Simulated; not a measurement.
Take a crystal in which Na has been replaced by Li on all its sites, with the cell rescaled by a rough guess (in some cases also distorted within its space group) and nothing relaxed:

```
CELL_PARAMETERS angstrom
-2.32765 2.32765 3.46611
2.32765 -2.32765 3.46611
2.32765 2.32765 -3.46611
ATOMIC_POSITIONS crystal
Li 0.75000 0.25000 0.50000
Li 0.25000 0.75000 0.50000
Li 0.50000 0.50000 0.00000
Au 0.00000 0.00000 0.00000
```

Theory: DFT PBEsol, scalar-relativistic, plane waves, PAW.

Settings: cutoff 420 eV, Γ-centred mesh 12×12×12 on the computed 4-atom cell, Gaussian smearing of 0.10 eV; no spin polarisation.

**Question.** What pressure does the cell carry?

**Answer.** The pressure is -5.2 GPa (positive in compression), so the cell would contract.

**Question.** Is it a metal on this mesh?

**Answer.** Yes, a band crosses the Fermi level.

**Question.** What is its energy against the elements in their standard states?

**Answer.** -0.294 eV/atom at this unrelaxed geometry, with the elements in the same functional.

Spin-orbit coupling is left out, which matters for the bands of heavy elements.

Run times: 3 timed runs behind this took 0.79 to 16 s of wall time each, on 1 to 4 threads (processor not recorded). For example: PBEsol single point, 16 s on one thread. Launch command of the longest: `dft run input.yaml --threads 1 --pin off --max-ram 1331MiB --backend cpu --events-out ev --progress --plain --runs-dir out`. The program was a development build.
